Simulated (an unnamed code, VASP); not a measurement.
This is a calculation of CrO2 for VASP 6.6.1.

Contents of INCAR:

```
PREC = Accurate
ENCUT = 520
EDIFF = 1E-7
ISMEAR = -1
SIGMA = 0.05
LREAL = F
LASPH = T
NELM = 150
ALGO = Normal
ISIF = 2
LWAVE = F
LCHARG = F
ISPIN = 2
MAGMOM = 3 0 0
LORBIT = 11
LMAXMIX = 4
GGA = PE
NBANDS = 23
```

File KPOINTS:

```
Automatic mesh
0
Gamma
  10 10 10
```

The input POSCAR:

```
CrO2
1.0
    0.0000000000      2.4298036307      2.4298036307
    2.4298036307      0.0000000000      2.4298036307
    2.4298036307      2.4298036307      0.0000000000
Cr O
1 2
Direct
    0.0000000000      0.0000000000      0.0000000000
    0.2500000000      0.2500000000      0.2500000000
    0.7500000000      0.7500000000      0.7500000000
```

Potentials or basis: VASP PAW PBE potentials, release 64 (Cr_pv, O).

Command:

```bash
$ cat potpaw_PBE.64/Cr_pv/POTCAR potpaw_PBE.64/O/POTCAR > POTCAR
$ mpirun -np 1 vasp_std > vasp.out
```

Q: Set up the same calculation for the unnamed code. Potentials there: unnamed-code PAW.

A: As run (the cutoff follows the program's own potentials):

Contents of input.yaml:

```yaml
crystal:
  lattice:
    - [0.0, 2.4298036307, 2.4298036307]
    - [2.4298036307, 0.0, 2.4298036307]
    - [2.4298036307, 2.4298036307, 0.0]
  atoms:
    - { symbol: Cr, position: [0.0, 0.0, 0.0], spin: 3.0 }
    - { symbol: O, position: [0.25, 0.25, 0.25] }
    - { symbol: O, position: [0.75, 0.75, 0.75] }
hamiltonian:
  xc: pbe
  pseudopotentials: { kind: paw }
magnetization:
  spin_polarized: true
kpoints:
  mp_grid: { grid: [10, 10, 10] }
scf:
  occupations: { method: fermi_dirac, width: 0.05 }
output:
  forces: true
  stress: true
  eigenvalues: true
```

Potentials or basis: unnamed-code PAW.

Command:

```console
$ dft run input.yaml --threads 2 --pin off --max-ram 5120MiB --backend cpu --events-out ev --progress --plain --runs-dir out
```

Both were run:

|  | VASP | unnamed code | unnamed code less VASP |
| --- | --- | --- | --- |
| gap on the k mesh at the Fermi level (eV) | 0.14 | 0.20 | +0.052 |
| least direct gap on the mesh (eV) | 0.14 | 0.20 | +0.052 |
| pressure (GPa) | -18.8 | -19.4 | -0.56 |
| net moment per atom (μB) | 0.67 | 0.67 | 0.000 |
| size of the moment on the site where the two differ most (μB) | 2.27 | 1.99 | -0.279 |

Site moments also hang on the region over which each program counts them. The functional is the same, so the differences come from potentials, cutoffs and numerics. The two sets of potentials don't hold the same shells in valence.

Caveats: a cell with one magnetic atom can't hold antiferromagnetic order, which such compounds often take; the pressure holds a Pulay correction of +0.9 GPa for the finite cutoff (unnamed code). A k mesh can miss the band edges.

Run times:

|  | VASP | unnamed code |
| --- | --- | --- |
| wall time | not given | 2.3 s |
| run on | 1 core | 2 threads |
| processor | AMD EPYC 9R45 (Zen 5) | Intel Xeon 6975P-C (Granite Rapids) |
| launch command | `mpirun -np 1 vasp_std > vasp.out` | `dft run input.yaml --threads 2 --pin off --max-ram 5120MiB --backend cpu --events-out ev --progress --plain --runs-dir out` |

Each run was timed once on a host shared with other jobs, which can slow it. A time includes anything else that the run computed. The unnamed code was a development build.
